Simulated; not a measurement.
## PbIF, a database entry at a rescaled volume

```xyz
6
Lattice="4.2942 0.0000 0.0000 0.0000 4.2942 0.0000 0.0000 0.0000 8.9179" Properties=species:S:1:pos:R:3 pbc="T T T"
Pb    1.0735    1.0735    1.4618
Pb    3.2206    3.2206    7.4561
I     1.0735    1.0735    5.9123
I     3.2206    3.2206    3.0056
F     3.2206    1.0735    0.0000
F     1.0735    3.2206    0.0000
```

Method: PBE, no spin polarisation; PAW, plane waves to 420 eV, 6×6×3 Γ-centred mesh, fermi-dirac occupations (width 0.0845 eV), atoms fixed.

**Question.** Where is the largest force?

**Answer.** The largest is on Pb1 (and as large on other atoms): 0.07 eV/Å, components (0.00, 0.00, -0.07). It makes 56° with the line to a nearest neighbour, F5 at 2.60 Å.

**Question.** Is there a gap, and of what kind?

**Answer.** The gap is 1.81 eV, direct at the points sampled.

**Question.** Give the Bader charges.

**Answer.** Bader charges in e: Pb +1.31, I -0.53, F -0.78. In the mean Pb gives up most and F takes most.

**Question.** Is the cell too large or too small?

**Answer.** The pressure is 0.0 GPa (compression positive), so with the atoms held at these fractions the cell is close to zero pressure.

Origin: a database entry at a rescaled volume. Caveats: no spin-orbit coupling, which can shift this gap by tenths of an eV.

The run behind this (6 atoms in its input) needed 34 s of wall time on one thread (processor not recorded). The program was a development build.
